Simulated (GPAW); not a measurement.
# CeO2 (Fm-3m) in GPAW: single point with r2SCAN

Aim: the single point of CeO2 with r2SCAN.

All numbers are computed with GPAW 26.7.0; they aren't measurements. Logs are shortened: lines on timing, memory, paths and dates and some standing lists are left out, and cuts for length are marked. The log counts tension as positive stress, the text compression.

### Step 1. The structure

Symmetry: Fm-3m, No. 225, cubic system. The conventional cell has a = 5.407 Å, b = 5.407 Å, c = 5.407 Å, α = 90.00°, β = 90.00°, γ = 90.00°. Ce (site symmetry m-3m) has 8 O at 2.34 Å as nearest neighbours. O (site symmetry -43m) has 4 Ce at 2.34 Å as nearest neighbours.

### Step 2. Single point, r2SCAN, collinear spin, ferromagnetic start

run.py

```python
from ase.dft.bandgap import bandgap
from ase.io import read, write
from ase.units import GPa
from gpaw import GPAW, PW

atoms = read('POSCAR')
atoms.set_initial_magnetic_moments([2.0, 0.0, 0.0])

calc = GPAW(mode=PW(600),
            xc='MGGA_X_R2SCAN+MGGA_C_R2SCAN',
            kpts={'size': (7, 7, 7), 'gamma': True},
            occupations={'name': 'fermi-dirac', 'width': 0.05},
            nbands=26,
            maxiter=120,
            txt='gpaw.txt')
atoms.calc = calc
energy = atoms.get_potential_energy()
forces = atoms.get_forces()
stress = atoms.get_stress()
calc.write('gs.gpw')
write('result.traj', atoms)
print(f'Energy: {energy:.6f} eV')
print('Forces (eV/A):')
print(forces.round(4))
print('Stress (GPa):', (stress / GPa).round(3))
print('Moments:', calc.get_magnetic_moments().round(3))
print('Fermi level:', round(calc.get_fermi_level(), 4), 'eV')
print(f'Gap: {bandgap(calc)[0]:.4f} eV, direct: {bandgap(calc, direct=True)[0]:.4f} eV')
```

POSCAR

```
CeO2
1.0
    0.0000000000      2.7036500000      2.7036500000
    2.7036500000      0.0000000000      2.7036500000
    2.7036500000      2.7036500000      0.0000000000
Ce O
1 2
Direct
    0.0000000000      0.0000000000      0.0000000000
    0.7500000000      0.7500000000      0.7500000000
    0.2500000000      0.2500000000      0.2500000000
```

Potentials or basis: GPAW PAW data sets (gpaw-data 1.2.1), pw.

The run is started by

```bash
> OMP_NUM_THREADS=1 python run.py
```

gpaw.txt:

```text
__  _  _
 | _ |_)|_||  |
 |__||  | ||/\| - 26.7.0

Input parameters:
  mode=PW(ecut=600.0),
  kpts=MonkhorstPack(size=(7, 7, 7), gamma=True),
  maxiter=120,
  nbands=26,
  occupations=Occupations(name='fermi-dirac', width=0.05),
  xc=XC(name='MGGA_X_R2SCAN+MGGA_C_R2SCAN')

Diagonalizing LCAO Hamiltonian
Converting LCAO to pw mode

                    O

           O

       Ce

Atoms  # Å, Bohr magnetons
|   | symbol |        x |        y |        z |    initial magnetic moments |
|---|--------|----------|----------|----------|-----------------------------|
| 0 |     Ce | 0.000000 | 0.000000 | 0.000000 | ( 0.0000,  0.0000,  2.0000) |
| 1 |      O | 4.055475 | 4.055475 | 4.055475 | ( 0.0000,  0.0000,  0.0000) |
| 2 |      O | 1.351825 | 1.351825 | 1.351825 | ( 0.0000,  0.0000,  0.0000) |

Unit cell  # Å
| periodic |        x |        y |        z |  lengths |    angles |
|----------|----------|----------|----------|----------|-----------|
|      yes | 0.000000 | 2.703650 | 2.703650 | 3.823538 | 60.000000 |
|      yes | 2.703650 | 0.000000 | 2.703650 | 3.823538 | 60.000000 |
|      yes | 2.703650 | 2.703650 | 0.000000 | 3.823538 | 60.000000 |

Number of symmetries: 48
Symmetry operations  # r_c * U_cc + t_c -> r_c
|    | kind |            matrix            |
|----|------|------------------------------|
|  0 |  σ   |  1, 0, 0,  1, 0,-1,  1,-1, 0 |
|  1 |  C2  |  1, 0, 0,  1,-1, 0,  1, 0,-1 |
|  2 |  E   |  1, 0, 0,  0, 1, 0,  0, 0, 1 |
|  3 |  σ   |  1, 0, 0,  0, 0, 1,  0, 1, 0 |
|  4 |  C4  |  1, 0,-1,  1, 0, 0,  1,-1, 0 |
|  5 |  S6  |  1, 0,-1,  1,-1, 0,  1, 0, 0 |
|  6 |  σ   |  1, 0,-1,  0, 1,-1,  0, 0,-1 |
|  7 |  C3  |  1, 0,-1,  0, 0,-1,  0, 1,-1 |
|  8 |  S6  |  1,-1, 0,  1, 0, 0,  1, 0,-1 |
|  9 |  C4  |  1,-1, 0,  1, 0,-1,  1, 0, 0 |
| 10 |  C3  |  1,-1, 0,  0,-1, 1,  0,-1, 0 |
| 11 |  σ   |  1,-1, 0,  0,-1, 0,  0,-1, 1 |
| 12 |  σ   |  0, 1, 0,  1, 0, 0,  0, 0, 1 |
| 13 |  C4  |  0, 1, 0,  0, 1,-1, -1, 1, 0 |
| 14 |  C3  |  0, 1, 0,  0, 0, 1,  1, 0, 0 |
| 15 |  S6  |  0, 1, 0, -1, 1, 0,  0, 1,-1 |
| 16 |  C2  |  0, 1,-1,  1, 0,-1,  0, 0,-1 |
| 17 |  σ   |  0, 1,-1,  0, 1, 0, -1, 1, 0 |
| 18 |  S4  |  0, 1,-1,  0, 0,-1,  1, 0,-1 |
| 19 |  C4  |  0, 1,-1, -1, 1, 0,  0, 1, 0 |
| 20 |  C3  |  0, 0, 1,  1, 0, 0,  0, 1, 0 |
| 21 |  σ   |  0, 0, 1,  0, 1, 0,  1, 0, 0 |
| 22 |  S6  |  0, 0, 1,  0,-1, 1, -1, 0, 1 |
| 23 |  C4  |  0, 0, 1, -1, 0, 1,  0,-1, 1 |
| 24 |  S4  |  0, 0,-1,  1, 0,-1,  0, 1,-1 |
| 25 |  C3  |  0, 0,-1,  0, 1,-1,  1, 0,-1 |
| 26 |  C2  |  0, 0,-1,  0,-1, 0, -1, 0, 0 |
| 27 |  S6  |  0, 0,-1, -1, 0, 0,  0,-1, 0 |
| 28 |  S4  |  0,-1, 1,  1,-1, 0,  0,-1, 0 |
| 29 |  C4  |  0,-1, 1,  0, 0, 1, -1, 0, 1 |
| 30 |  C2  |  0,-1, 1,  0,-1, 0,  1,-1, 0 |
| 31 |  σ   |  0,-1, 1, -1, 0, 1,  0, 0, 1 |
| 32 |  C3  |  0,-1, 0,  1,-1, 0,  0,-1, 1 |
| 33 |  S6  |  0,-1, 0,  0, 0,-1, -1, 0, 0 |
| 34 |  S4  |  0,-1, 0,  0,-1, 1,  1,-1, 0 |
| 35 |  C2  |  0,-1, 0, -1, 0, 0,  0, 0,-1 |
| 36 |  C2  | -1, 1, 0,  0, 1, 0,  0, 1,-1 |
| 37 |  S6  | -1, 1, 0,  0, 1,-1,  0, 1, 0 |
| 38 |  S4  | -1, 1, 0, -1, 0, 1, -1, 0, 0 |
| 39 |  C3  | -1, 1, 0, -1, 0, 0, -1, 0, 1 |
| 40 |  S6  | -1, 0, 1,  0, 0, 1,  0,-1, 1 |
| 41 |  C2  | -1, 0, 1,  0,-1, 1,  0, 0, 1 |
| 42 |  C3  | -1, 0, 1, -1, 1, 0, -1, 0, 0 |
| 43 |  S4  | -1, 0, 1, -1, 0, 0, -1, 1, 0 |
| 44 |  C2  | -1, 0, 0,  0, 0,-1,  0,-1, 0 |
| 45 |  i   | -1, 0, 0,  0,-1, 0,  0, 0,-1 |
| 46 |  σ   | -1, 0, 0, -1, 1, 0, -1, 0, 1 |
| 47 |  C2  | -1, 0, 0, -1, 0, 1, -1, 1, 0 |

BZ-sampling:
  Number of BZ points: 343
  Number of IBZ points: 20

  Monkhorst-Pack size: [7, 7, 7]
  Monkhorst-Pack shift: [0, 0, 0]

K-points  # in reciprocal-cell coordinates
|     |                                coordinates |     weight |
|-----|--------------------------------------------|------------|
|   0 | (  0.00000000,   0.00000000,   0.00000000) | 0.00291545 |
|   1 | (  0.14285714,   0.14285714,   0.00000000) | 0.01749271 |
|   2 | (  0.14285714,   0.14285714,   0.14285714) | 0.02332362 |
|   3 | (  0.28571429,   0.14285714,   0.14285714) | 0.03498542 |
|   4 | (  0.28571429,   0.28571429,   0.00000000) | 0.01749271 |
|   5 | (  0.28571429,   0.28571429,   0.14285714) | 0.06997085 |
|   6 | (  0.28571429,   0.28571429,   0.28571429) | 0.02332362 |
|   7 | (  0.42857143,  -0.28571429,  -0.28571429) | 0.03498542 |
|   8 | (  0.42857143,   0.28571429,  -0.42857143) | 0.13994169 |
|   9 | (  0.42857143,   0.28571429,  -0.28571429) | 0.06997085 |
| ... |                                            |            |
|  19 | (  0.42857143,   0.42857143,   0.42857143) | 0.02332362 |

Plane wave coefficients: 1363
Cutoff: 600.0 eV

Spin-components: 2 (collinear spins)
Bands:           26
Projectors:      18
Spin-degeneracy: 1
Datatype:        complex128

Parallelization:
  kpt:    1
  domain: 1
  band:   1

Density:
  Valence electrons: 24.0
  Components: 2
  Grid points: [24 24 24]
  Charge: 0.0  # |e|

Potential:
  Grid points: [24 24 24]

species:
  Ce:
    name:    Cerium
    Z:       58.0
    valence: 12
    core:    46
    charge:  0.0  # [|e|]
    compensation charges:
      type: gauss
      rc: 0.35  # [Å]
      lmax: 2
    cutoffs:
      filter: 1.17  # [Å]
      core: 2.14  # [Å]
    projectors
    | kind |    occ | energy [eV] | rcut [Å] |
    |------|--------|-------------|----------|
    |   5s |  2.000 |     -40.589 |    1.164 |
    |   6s |  2.000 |      -3.745 |    1.164 |
    |   5p |  6.000 |     -23.225 |    1.164 |
    |   6p |  0.000 |      -1.348 |    1.164 |
    |   5d |  1.000 |      -3.058 |    1.164 |
    |   4f |  1.000 |      -5.376 |    1.164 |
    |    d |        |      24.153 |    1.164 |
    |    f |        |      21.835 |    1.164 |

    Using partial waves for Ce as LCAO basis

  O:
    name:    Oxygen
    Z:       8.0
    valence: 6
    core:    2
    charge:  0.0  # [|e|]
    compensation charges:
      type: gauss
      rc: 0.21  # [Å]
      lmax: 2
    cutoffs:
      filter: 1.17  # [Å]
      core: 0.83  # [Å]
    projectors
    | kind |    occ | energy [eV] | rcut [Å] |
    |------|--------|-------------|----------|
    |   2s |  2.000 |     -23.961 |    0.688 |
    |   2p |  4.000 |      -9.029 |    0.598 |
    |    s |        |       3.251 |    0.688 |
    |    p |        |      18.182 |    0.598 |
    |    d |        |       0.000 |    0.619 |

    Using partial waves for O as LCAO basis

Reference energy: -245186.027267  # eV

eigensolver:
  PPCG
  Converge bands: occupied
  niter=2

density mixing:
  MSR1-Mixer
  Pratt-step length: 0.05
  Maximum mixing coefficient: 0.75
  Old densities: 10
  SVD Regularization: 0.005
  Good broyden scale: 1.0
  Trust region scale: 1.0
  Backstep threshold: 4.0
  History deletion threshold: 6.0
  Fourier metric: weight=20.0, sigma=0.015

occupation numbers:
  Fermi-Dirac:
    width: 0.0500  # eV

poisson solver:
  ecut: 4800.0  # eV

xc functional:
  name: MGGA_X_R2SCAN+MGGA_C_R2SCAN with 2 nearest neighbor stencil

convergence criteria:
- Maximum [total energy] change in last 3 cyles: 0.0005 eV / valence electron
- Maximum integral of absolute [dens]ity change: 0.0001 electrons / valence electron
- Maximum integral of absolute [eigenst]ate change: 4e-08 eV^2 / valence electron
maximum number of iterations: 120

SCF iterations
|iter     | |      energy | eigst |  dens |  magmom |
|---------|-|-------------|-------|-------|---------|
|iter:   1| |  -55.076610 | -0.66 |       |  +1.9811|
|iter:   2| |  -43.834303 | -1.66 | -0.68 |  +1.8820|
|iter:   3| |  -43.090658 | -0.88 | -0.72 |  +0.9165|
|iter:   4| |  -43.185371 | -2.26 | -1.11 |  +0.5928|
|iter:   5| |  -43.316501 | -2.03 | -1.32 |  +0.1431|
|iter:   6| |  -43.272376 | -2.58 | -1.52 |  +0.0066|
|iter:   7| |  -43.275162 | -4.01 | -2.15 |  -0.0028|
|iter:   8| |  -43.277018c| -3.52 | -2.38 |  -0.0036|
|iter:   9| |  -43.276986c| -5.39 | -2.85 |  -0.0019|
|iter:  10| |  -43.277000c| -5.37 | -3.32 |  +0.0000|
|iter:  11| |  -43.277003c| -6.24 | -3.63 |  +0.0001|
|iter:  12| |  -43.277003c| -8.03c| -4.42c|  +0.0000|

Converged in 12 steps
Energy contributions relative to reference atoms: (reference = -245186.027267)

Energy contributions:
  Kinetic:         -32.752284
  Coulomb:          24.766866
  Zero:              1.209498
  External:          0.000000
  Xc:              -36.501082
  Entropy:          -0.000000
  Spinorbit:         0.000000
  ----------------------------
  Free energy:     -43.277003
  Extrapolated:    -43.277003

dipole moment: (-35.413942, -35.413942, -35.413942)  # |e|*Ang

Total magnetic moment: (0.000000, 0.000000, 0.000005)

Local magnetic moments
|        x |        y |         z |
|----------|----------|-----------|
| 0.000000 | 0.000000 | -0.000182 |  # Ce   0
| 0.000000 | 0.000000 |  0.000135 |  # O    1
| 0.000000 | 0.000000 |  0.000135 |  # O    2

Fermi level: 9.610
Eigenvalues  # (at kpt = [0.000, 0.000, 0.000])
| band index |      eig [eV] | occ [0-1] |      eig [eV] | occ [0-1] |
|------------|---------------|-----------|---------------|-----------|
|          0 |       -25.128 |     1.000 |       -25.128 |     1.000 |
|        ... |               |           |               |           |
|          4 |        -6.711 |     1.000 |        -6.711 |     1.000 |
|          5 |        -6.711 |     1.000 |        -6.711 |     1.000 |
|          6 |         4.527 |     1.000 |         4.528 |     1.000 |
|          7 |         4.527 |     1.000 |         4.528 |     1.000 |
|          8 |         4.528 |     1.000 |         4.528 |     1.000 |
|          9 |         7.906 |     1.000 |         7.906 |     1.000 |
|         10 |         7.906 |     1.000 |         7.906 |     1.000 |
|         11 |         7.906 |     1.000 |         7.906 |     1.000 |
|         12 |        11.068 |     0.000 |        11.068 |     0.000 |
|         13 |        11.068 |     0.000 |        11.068 |     0.000 |
|         14 |        11.068 |     0.000 |        11.068 |     0.000 |
|         15 |        11.401 |     0.000 |        11.401 |     0.000 |
|         16 |        11.760 |     0.000 |        11.760 |     0.000 |
|         17 |        11.760 |     0.000 |        11.760 |     0.000 |
|         18 |        11.760 |     0.000 |        11.760 |     0.000 |
|         19 |        15.054 |     0.000 |        15.054 |     0.000 |
|        ... |               |           |               |           |
|         25 |        25.337 |     0.000 |        25.337 |     0.000 |

Gap: 2.282 eV
Transition (v -> c):
  (s=1, k=7, n=11, [0.43, -0.29, -0.29]) -> (s=1, k=16, n=12, [0.43, 0.43, 0.00])
Direct/indirect transitions are different
Direct gap: 2.335 eV
Transition at: (s=1, k=7, n=11, [0.43, -0.29, -0.29])

Forces  # eV/Ang
|       x |        y |        z |
|---------|----------|----------|
| 0.00000 | -0.00000 | -0.00000 |  # Ce   0
| 0.00000 | -0.00000 | -0.00000 |  # O    1
| 0.00000 |  0.00000 | -0.00000 |  # O    2

Stress tensor  # eV/Ang^3
|         x |         y |         z |
|-----------|-----------|-----------|
|  0.002808 | -0.000000 | -0.000000 |
| -0.000000 |  0.002808 | -0.000000 |
| -0.000000 | -0.000000 |  0.002808 |

# Writing to gs.gpw (mode='')
```

Wall time 2.7 min (1 thread of Arm Neoverse V1, shared host); peak memory 0.97 GiB.

What came out:

```yaml
Free_energy: -43.2770 eV
Pressure: -0.4 GPa
Band_gap_on_the_k_mesh: 2.28 eV, indirect (least direct gap 2.33 eV)
Net_moment: 0.00 μB per cell
```

Caveat: the cutoff is short for stress and forces, so pressures can be off by a GPa or more; one-centre terms of the f shell are cut off; the magnetic or orbital state may not be the lowest; the PAW data sets were made with another functional, which shifts forces and pressure a little; spin-orbit coupling is left out, which moves the levels of the heavy elements; an odd mesh through Γ misses points on the zone boundary, where band edges often lie; without U or exact exchange the f levels are misplaced, which can shift volumes. The state reached can hang on the start; a lower one may exist.
